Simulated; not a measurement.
## A run on SnO2 with an O vacancy

```yaml
crystal:
  lattice:
    - [-4.738, 4.738, 3.1865]
    - [4.738, -4.738, 3.1865]
    - [4.738, 4.738, -3.1865]
  atoms:
    - { symbol: Sn, position: [-0.0044382578, -0.0044382578, -0.0088765156], spin: 0.5 }
    - { symbol: Sn, position: [0.5034014897, 0.5034014897, 0.0068029794] }
    - { symbol: Sn, position: [0.5017562831, -0.0048731864, 0.4968830966] }
    - { symbol: Sn, position: [-0.0048731864, 0.5017562831, 0.4968830966] }
    - { symbol: Sn, position: [0.5028672385, 0.5028672385, 0.5038616225], spin: 0.5 }
    - { symbol: Sn, position: [0.000994384, 0.000994384, 0.5038616225], spin: 0.5 }
    - { symbol: Sn, position: [-0.000211019, 0.499788981, -0.0004220381] }
    - { symbol: Sn, position: [0.499788981, -0.000211019, -0.0004220381] }
    - { symbol: O, position: [0.6548935328, 0.6548935328, 0.3097870656] }
    - { symbol: O, position: [0.6523041226, 0.1506780906, 0.8029822132] }
    - { symbol: O, position: [0.1506780906, 0.6523041226, 0.8029822132] }
    - { symbol: O, position: [0.641522344, 0.3383058212, 0.4928687799] }
    - { symbol: O, position: [0.1545629586, 0.8513464359, 0.4928687799] }
    - { symbol: O, position: [0.1563374549, 0.3487374637, 0.0128523244] }
    - { symbol: O, position: [0.6641148608, 0.8565148695, 0.0128523244] }
    - { symbol: O, position: [0.3478022719, 0.3478022719, 0.6956045437] }
    - { symbol: O, position: [0.8465420247, 0.8465420247, 0.6930840494] }
    - { symbol: O, position: [0.8437079678, 0.3487483652, 0.192456333] }
    - { symbol: O, position: [0.3487483652, 0.8437079678, 0.192456333] }
    - { symbol: O, position: [0.3383058212, 0.641522344, 0.4928687799] }
    - { symbol: O, position: [0.8513464359, 0.1545629586, 0.4928687799] }
    - { symbol: O, position: [0.8565148695, 0.6641148608, 0.0128523244] }
    - { symbol: O, position: [0.3487374637, 0.1563374549, 0.0128523244] }
magnetization:
  spin_polarized: true
total_charge: 1
kpoints:
  mp_grid: { grid: [4, 4, 4] }
scf:
  occupations: { method: fermi_dirac, width: 0.01 }
hamiltonian:
  xc: pbe
  pseudopotentials: { kind: nc }
output:
  forces: true
  stress: true
  populations: true
  efg:
    quadrupole_moments_barn: { Sn: -0.132, O: -0.02558 }
    contact_densities: true
basis:
  xc_grid: 3
```

The quadrupole moment typed for Sn is that of the 23.9 keV Mössbauer state of ¹¹⁹Sn; the ground state has I = 1/2 and no quadrupole moment.

```sh
dft run input.yaml --threads 4 --pin off --max-ram 10240MiB --backend cpu --events-out ev --progress --plain --runs-dir out
```

Task: What happens when this input is run?

Result: The input was rejected before any iteration. The program says:

```
Error: output.efg without hamiltonian.pseudopotentials.kind: paw|paw_fr|all_electron or hamiltonian.pseudopotentials.kind: all_electron — the all-electron EFG reconstruction needs the PAW one-centre densities; drop the efg request, or set kind: paw (paw_fr under spin-orbit coupling) (under a functional that reads the kinetic-energy density, kind: paw is refused in some combinations and carries risks of its own in the rest: see hamiltonian.xc for the refusals and hamiltonian.pseudopotentials.kind for the risks, both in the input reference; kind: paw is refused beside gw.static_remainder)
```

Against a sound input the change was `basis.xc_grid`: not typed → 3; `hamiltonian.pseudopotentials`: {kind: paw} → {kind: nc}. The message points to `hamiltonian.pseudopotentials`.

With the sound settings the run converges and gives V_zz (10²¹ V/m²) Sn1 -10.26 (η 0.99), Sn2 6.23 (η 0.93), Sn3 6.07 (η 0.29), Sn5 12.82 (η 0.14), Sn7 -5.84 (η 0.48), O9 -11.76 (η 0.17), among others; a site carries the number of its first atom in the input. These hold for the positions as typed, which a relaxation reached. The defect repeats with the cell of 23 atoms, so it feels its images: sites between two images don't show the values beside a lone defect, and zeros or small values of η there can come from the images' arrangement. O and Sn carry a gradient in the pure host already, so the values there aren't the defect's effect alone. The centre was started off its lattice site, so that it could distort. A uniform background compensates the cell's charge. The defect cell has no gap above 0.1 eV on its mesh, so the values can hang on the smearing and the k-mesh. Without spin–orbit coupling (the program notes it for Sn) the gradients can shift by some per cent, and by up to a factor of two as the program warns. The cell keeps the host's lattice, and with the defect in it the PBE pressure is 12 GPa (in a charged cell this depends on the convention for the mean potential).
